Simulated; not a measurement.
The cell is COD entry 1523469, as deposited and not checked against the literature; nothing was relaxed.

TiPd: DFT, PBE, all-electron LAPW, scalar-relativistic.

Command: `dft run input.yaml --threads 1 --pin off --max-ram 2048MiB --backend cpu --events-out ev --progress --plain --runs-dir out` The run took 35 s on 1 thread of Arm Neoverse V2, with other jobs on the host, peak memory 0.46 GiB.

```yaml
crystal:
  lattice:
    - [3.18, 0.0, 0.0]
    - [0.0, 3.18, 0.0]
    - [0.0, 0.0, 3.18]
  atoms:
    - { symbol: Ti, position: [0.5, 0.5, 0.5] }
    - { symbol: Pd, position: [0.0, 0.0, 0.0] }
kpoints:
  mp_grid: { grid: [13, 13, 13] }
  band_path:
    path:
      - [0.0, 0.0, 0.0]
      - [0.0, 0.5, 0.0]
      - [0.5, 0.5, 0.0]
      - [0.0, 0.0, 0.0]
      - [0.5, 0.5, 0.5]
      - [0.0, 0.5, 0.0]
      - [0.5, 0.5, 0.5]
      - [0.5, 0.5, 0.0]
    npoints: 14
scf:
  occupations: { method: fermi_dirac, width: 0.08 }
hamiltonian:
  xc: pbe
  pseudopotentials: { kind: all_electron, lapw: { basis_error: 0.0005 } }
output:
  forces: true
  stress: true
  eigenvalues: true
  populations: true
  dos: { projected: true, de: 0.2, e_range: [-14, 8] }
```

Output:

```
Ti: projections on atomic orbitals take those of the free atom 1s2 2s2 2p6 3s2 3p6 3d2 4s2, of charge +0.00 (hamiltonian.pseudopotentials.projection_atoms)
Pd: projections on atomic orbitals take those of the free atom 1s2 2s2 2p6 3s2 3p6 3d10 4s2 4p6 4d10, of charge +0.00 (hamiltonian.pseudopotentials.projection_atoms)
LAPW: plane waves up to 8.457 Å⁻¹, error target 5.0e-4 eV per atom; small_component_spin mean_spin; Ti in spheres of 1.348 Å, 12 of its electrons in bands, Dirac shells []; Pd in spheres of 1.406 Å, 28 of its electrons in bands, Dirac shells []
Engine: dft
Pseudopotentials: kind: all_electron
Pseudopotential: Ti, LAPW, valence charge 12, Koelling and Harmon's equation, gaussian nucleus
Pseudopotential: Pd, LAPW, valence charge 28, Koelling and Harmon's equation, gaussian nucleus
Functional definition: PBE
  parameter kappa = 0.804
  parameter beta = 0.06672455060314922
  exchange = pbe_x(kappa = kappa, mu = beta*pi^2/3)
  correlation = pbe_c(beta = beta)
Crystal: 2 atoms, lattice volume = 32.157 Å³
Basis set: ecut = 272.4959553870658 eV, 341 PW (Γ), exchange–correlation at level 2
Bands: 24, of which v1, the nominal top of the filled ones, is band 20 counted from 1 (19 counted from 0)
Symmetry: 48 space group operations
Space group: Pm-3m (ITA 221), of the structure as read, at distance tolerance 3.2e-5 Å
k-points: 84 of 2197
Non-local potential: Ti, projectors of the file, none
Non-local potential: Pd, projectors of the file, none
Initial density: superposition of atomic densities (chi_scale 0.1, normalization cell, long waves kept (reshape's long-wave potential 0.00 eV rms))
Initial wavefunctions: plane waves of lowest kinetic energy (no species holds an atomic orbital)
Functional: x = pbe(κ = 0.804, μ = 0.2195149727645171), c = pbe(β = 0.06672455060314922)
iter 1 solved again at ethr=4.60e-2 eV; its pass at ethr=1.00e-1 eV (dr2=1.84e1 eV) is discarded
SCF iter   1: F=—  HF=-160545.730705 eV  |F-HF|=—  |Δ(HF+E_count)|=         —  Δρ=1.78e-1  dr2=1.84e1  ethr=4.60e-2  ⟨swp⟩=2.0  Hψ=13149  notcnv=0
preconditioner: auto → Kerker (q_TF=auto, 2.829 Å⁻¹)  [metal: Δε(μ)=0.013 eV  Ē_g=3.757 eV  σ=0.080 eV  W_gap=0.04  n_scr=18 (ndim 8)  ℏωp=24.5 eV  f_vac=0.000  D(μ)=5.39/eV (n_scr^D=80)]
SCF iter   2: F=—  HF=-160562.886893 eV  |F-HF|=—  |Δ(HF+E_count)|=    1.72e1  Δρ=1.52e-1  dr2=1.33e1  ethr=4.60e-2  ⟨swp⟩=3.0  Hψ=6179  notcnv=0
SCF iter   3: F=—  HF=-160545.442482 eV  |F-HF|=—  |Δ(HF+E_count)|=    1.74e1  Δρ=9.37e-2  dr2=5.15e0  ethr=3.31e-2  ⟨swp⟩=2.0  Hψ=5968  notcnv=0
iter 4 solved again at ethr=4.49e-4 eV; its pass at ethr=1.29e-2 eV (dr2=1.80e-1 eV) is discarded
SCF iter   4: F=—  HF=-160541.167878 eV  |F-HF|=—  |Δ(HF+E_count)|=    4.27e0  Δρ=1.73e-2  dr2=1.80e-1  ethr=4.49e-4  ⟨swp⟩=2.0  Hψ=10469  notcnv=0
SCF iter   5: F=—  HF=-160540.987930 eV  |F-HF|=—  |Δ(HF+E_count)|=   1.80e-1  Δρ=8.64e-3  dr2=3.77e-2  ethr=4.49e-4  ⟨swp⟩=2.2  Hψ=6041  notcnv=0
SCF iter   6: F=—  HF=-160540.979343 eV  |F-HF|=—  |Δ(HF+E_count)|=   8.59e-3  Δρ=3.79e-3  dr2=8.46e-3  ethr=9.43e-5  ⟨swp⟩=2.0  Hψ=6183  notcnv=0
SCF iter   7: F=—  HF=-160540.978557 eV  |F-HF|=—  |Δ(HF+E_count)|=   7.85e-4  Δρ=2.76e-3  dr2=4.67e-3  ethr=2.12e-5  ⟨swp⟩=2.0  Hψ=6177  notcnv=0
SCF iter   8: F=—  HF=-160540.977348 eV  |F-HF|=—  |Δ(HF+E_count)|=   1.21e-3  Δρ=5.74e-4  dr2=2.17e-4  ethr=1.17e-5  ⟨swp⟩=2.0  Hψ=6175  notcnv=0
SCF iter   9: F=—  HF=-160540.977388 eV  |F-HF|=—  |Δ(HF+E_count)|=   3.93e-5  Δρ=6.72e-4  dr2=2.89e-4  ethr=5.42e-7  ⟨swp⟩=2.0  Hψ=6173  notcnv=0
SCF iter  10: F=—  HF=-160540.977297 eV  |F-HF|=—  |Δ(HF+E_count)|=   9.09e-5  Δρ=7.79e-5  dr2=3.51e-6  ethr=5.42e-7  ⟨swp⟩=2.0  Hψ=6173  notcnv=0
SCF iter  11: F=—  HF=-160540.977296 eV  |F-HF|=—  |Δ(HF+E_count)|=   3.89e-7  Δρ=3.09e-5  dr2=5.96e-7  ethr=8.77e-9  ⟨swp⟩=2.0  Hψ=6173  notcnv=0
SCF iter  12: F=-160540.977296 eV  HF=-160540.977296 eV  |F-HF|=7.66e-8  |Δ(HF+E_count)|=   1.47e-7  Δρ=6.26e-6  dr2=2.32e-8  ethr=1.49e-9  ⟨swp⟩=2.0  Hψ=6172  notcnv=0
SCF 1 converged in 12 iterations: F = -160540.977296 eV  dr2 = 2.32e-8
NSCF: frozen V_eff on 99 k-points
SCF converged after 12 iterations
Free energy (F): -160540.977296 eV
Harris-Foulkes:  -160540.977296 eV  (|F-HF|=7.66e-8)
Internal energy: -160540.911176 eV  (E = F + TS)
E sigma→0 (E₀):  -160540.944236 eV
Entropy (-TS):   -0.066121 eV (-33.060 meV/atom)
Fermi energy:    17.943245 eV
--- Per-component energies (eV) ---
  E_band       = -3374.240753
  E_kinetic    = 166754.968081
  E_xc         = -5070.240598
  E_electrostatic = -322225.638659  (all electrons and nuclei)
  E_smearing   = -0.066121  (= −TS)
  E_closure    = 0.000000  (closes the sum)
  E_atoms      = -160529.583135  (free atoms, spherical and without spin; not in F)
  Σ components = -160540.977296   (vs F -160540.977296, Δ=0.00e0)
  Basis errors (estimates in eV, not in F): energy 1.2e-4 per atom: plane waves 8.1e-5 (4.2e-5 summed), levels above the bands 8.5e-17, relativity 2.0e-8, radial functions 3.6e-5, core shells 2.0e-7; eigenvalues (radial functions only) 7.7e-7; not estimated: angular momenta, meshes, grids; target (lapw.basis_error) 5.0e-4; muffin-tin radii Ti 1.348 Å, Pd 1.406 Å
--- Forces (eV/Å), atoms counted from 1 ---
  atom   1  Ti    -0.00000000     0.00000000     0.00000000
  atom   2  Pd    -0.00000000    -0.00000000     0.00000000
  max |Σ_I F_I| component: 2.37e-30 eV/Å
--- Stress (GPa, compression-positive) ---
       -0.465701      -0.000000       0.000000
       -0.000000      -0.465701       0.000000
        0.000000       0.000000      -0.465701
  P = ⅓ Tr σ = -0.4657 GPa (-4.657 kbar)
--- Band table (eV; the first three rows and the last of 84) ---
  k-point 0: bands = ["-307.4544", "-307.4544", "-307.4544", "-307.4438", "-307.4438", "-67.1478", "-39.5746", "-32.8455", "-32.8455", "-32.8455", "-15.7355", "-15.7355", "-15.7355", "10.6584", "12.8578", "12.8578", "14.9450", "14.9450", "14.9450", "18.3915", "18.3915", "20.0492", "20.0492", "20.0492"]
  k-point 1: bands = ["-307.4544", "-307.4544", "-307.4544", "-307.4438", "-307.4438", "-67.1477", "-39.5740", "-32.8477", "-32.8453", "-32.8453", "-15.7447", "-15.7350", "-15.7350", "10.7653", "12.8973", "12.9194", "14.9264", "14.9264", "14.9648", "18.3285", "18.4144", "19.9067", "19.9067", "20.0173"]
  k-point 2: bands = ["-307.4544", "-307.4544", "-307.4544", "-307.4438", "-307.4438", "-67.1473", "-39.5722", "-32.8539", "-32.8446", "-32.8446", "-15.7704", "-15.7338", "-15.7338", "11.0775", "13.0115", "13.0953", "14.8756", "14.8756", "15.0209", "18.1491", "18.4669", "19.5562", "19.5562", "19.9278"]
  k-point 83: bands = ["-307.4544", "-307.4544", "-307.4544", "-307.4438", "-307.4438", "-67.1410", "-39.5351", "-32.8799", "-32.8798", "-32.8798", "-15.8598", "-15.8598", "-15.8595", "13.5720", "13.6119", "13.6119", "15.8072", "15.8072", "16.2275", "16.5537", "16.5537", "20.2053", "20.2053", "24.6072"]
--- Löwdin populations: 2 sites ---
  site symbol       q [e]
     0     Ti     22.2023
     1     Pd     45.2318
  spilling = 0.008321 (of n_electrons = 68.000000)
```

populations.tsv:

```
# site	symbol	l	j	q
# orbitals = lowdin
# n_electrons = 68.000000
# spilling = 0.008321
# projection_atom_Ti: 1s2 2s2 2p6 3s2 3p6 3d2 4s2
# projection_atom_Pd: 1s2 2s2 2p6 3s2 3p6 3d10 4s2 4p6 4d10
0	Ti	0_1S	-	1.999991
0	Ti	0_2S	-	1.999467
0	Ti	0_3S	-	1.985364
0	Ti	0_4S	-	1.244199
0	Ti	1_2P	-	5.999995
0	Ti	1_3P	-	5.997615
0	Ti	2_3D	-	2.975700
1	Pd	0_1S	-	2.000000
1	Pd	0_2S	-	1.999988
1	Pd	0_3S	-	1.999814
1	Pd	0_4S	-	1.996857
1	Pd	1_2P	-	6.000000
1	Pd	1_3P	-	5.999962
1	Pd	1_4P	-	5.994255
1	Pd	2_3D	-	9.999995
1	Pd	2_4D	-	9.240945
```

Spin polarisation is left out, and whether a magnetic state lies lower isn't shown here.
